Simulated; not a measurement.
# TiPd: convergence with n extra bands

Input of the first run (n extra bands 1); the others differ in this setting and in those tied to it:

Contents of input.yaml:

```yaml
crystal:
  lattice:
    - [3.18, 0.0, 0.0]
    - [0.0, 3.18, 0.0]
    - [0.0, 0.0, 3.18]
  atoms:
    - { symbol: Pd, position: [0.0, 0.0, 0.0] }
    - { symbol: Ti, position: [0.5, 0.5, 0.5] }
kpoints:
  mp_grid: { grid: [8, 8, 8] }
scf:
  occupations: { method: fermi_dirac, width: 0.05 }
  n_extra_bands: 1
hamiltonian:
  xc: pbesol
  pseudopotentials: { kind: all_electron, lapw: { basis_error: 0.001 } }
output:
  forces: true
  stress: true
  eigenvalues: true
```

Potentials or basis: all-electron LAPW, scalar-relativistic.

Command:

```bash
$ dft run input.yaml --threads 1 --pin off --max-ram 3072MiB --backend cpu --events-out ev --progress --plain --runs-dir out
```

Hardware: 1 thread of Intel(R) Xeon(R) Processor @ 2.50GHz (Skylake/Cascade Lake), with other jobs on the host.

| n extra bands | energy less the tightest run, at zero smearing (meV/atom) | SCF cycles | CPU time (s) | peak memory (GiB) |
| --- | --- | --- | --- | --- |
| 1 | 0.00 | 11 | 14 | 0.34 |
| 2 | 0.01 | 11 | 13 | 0.33 |
| 4 | 0.01 | 11 | 23 | 0.33 |
| 8 | 0.00 | 11 | 25 | 0.34 |
| 16 | 0.00 | 11 | 25 | 0.35 |
| 32 | 0.00 | 10 | 25 | 0.38 |

Against the tightest run, the energy stays within 1 meV/atom from 1 on. The tightest run that finished is the yardstick and may itself not be fully converged.
